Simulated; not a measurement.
Hf$_{2}$Si (I4/mcm) under several functionals

Plane-wave DFT with scalar-relativistic PAW potentials. The same structure was relaxed (cell and atoms, symmetry kept) in separate runs at each level. Whether it is the stable form of this composition wasn't checked. No spin polarisation.

| level | cutoff (eV) | k mesh | V (Å³/atom) | a (Å) | c (Å) | B0 (GPa) |
| --- | --- | --- | --- | --- | --- | --- |
| PBEsol | 420 | 10×10×10 | 18.168 | 6.511 | 5.143 | 149 |
| r2SCAN | 500 | 10×10×10 | 18.530 | 6.560 | 5.168 | – |
| PBE | 420 | 10×10×10 | 18.758 | 6.584 | 5.193 | 140 |

Q: Where does PBE+D3(BJ) (420 eV, k mesh 10×10×10) fall?

A: V (Å³/atom) 18.210, a (Å) 6.519, c (Å) 5.142. Its volume is between those of PBEsol and r2SCAN. The usual order of volumes, PBEsol < PBE, holds here (18.168, 18.758 Å³/atom). As a rule PBEsol, built on the gradient expansion of slowly varying densities, lies between LDA and PBE; PBE's stronger gradient term for exchange weakens bonds. Adding D3 to PBE changes the volume by -2.9 %; the term is attractive, so it pulls cells in. In metals the pairwise form ignores screening by the conduction electrons and often pulls in too far. r2SCAN lies 1.2 % under PBE in volume. B0 goes from 148.8 to 140.2 GPa as the volume grows by 3.3 %; on one curve with B' = 3.8 the volume alone, B ∝ V^(−B'), would give 131.7 GPa, and the rest of the difference is the functional's own stiffness.

Spin–orbit coupling is left out, which can shift energies with elements as heavy as these.

Cost: 16 of the runs behind this (inputs of 6 atoms) took 66 s to 12 min of wall time each (median 2.2 min), on 1 to 2 threads of various AMD EPYC, Arm Neoverse and Intel Xeon processors (where recorded). Among them: PBE cell relaxation, 2 min on 2 threads; r2SCAN cell relaxation, 12 min on one thread. This isn't a like-for-like benchmark. Some hosts were shared with other jobs. The program was a development build.
